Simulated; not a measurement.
A plane-wave DFT run (scalar-relativistic PAW potentials unless the input names others): input and command.

```yaml
crystal:
  lattice:
    - [4.7174071404, -1.7053520229, -0.0007277509]
    - [4.7174071404, 1.7053520229, -0.0007277509]
    - [-3.8620691032, 0.0, 6.8551235621]
  atoms:
    - { symbol: Nb, position: [0.3431907258, 0.3431907258, 0.3041761912] }
    - { symbol: Nb, position: [0.6568092742, 0.6568092742, 0.6958238088] }
    - { symbol: As, position: [0.6414816545, 0.6414816545, 0.0285127044] }
    - { symbol: As, position: [0.3585183455, 0.3585183455, 0.9714872956] }
    - { symbol: As, position: [0.0948571662, 0.0948571662, 0.3932126948] }
    - { symbol: As, position: [0.9051428338, 0.9051428338, 0.6067873052] }
basis:
  ecutwfc: 420
kpoints:
  mp_grid: { grid: [12, 12, 6] }
hamiltonian:
  xc: pbe
scf:
  occupations: { method: gaussian, width: 0.1 }
  NELM: 400
  max_iter: 100
output:
  forces: true
  eigenvalues: true
  stress: true
```

```bash
dft run input.yaml --threads 4 --pin off --max-ram 10240MiB --backend cpu --events-out ev --progress --plain --runs-dir out
```

Q: Will this input run?

A: The program refuses it, because of a keyword of another program (scf.NELM: not typed → 400). Without that key it is accepted.

Abridged log:
```
Error: YAML parse error: error: line 21 column 3: unknown field `NELM`, expected one of max_iter, algorithm, n_extra_bands, self_checks, convergence, lower_state_search, omitted_lower_state_checks, lower_solution_reach, mixing, occupations, eigensolver, initial_density, exx
  --> <input>:21:3
   |
19 | scf:
20 |   occupations: { method: gaussian, width: 0.1 }
21 |   NELM: 400
   |   ^ unknown field `NELM`, expected one of max_iter, algorithm, n_extra_bands, self_checks, convergence, lower_state_search, omitted_lower_state_checks, lower_solution_reach, mixing, occupations, eigensolver, initial_density, exx
22 |   max_iter: 100
23 | output:
   |
```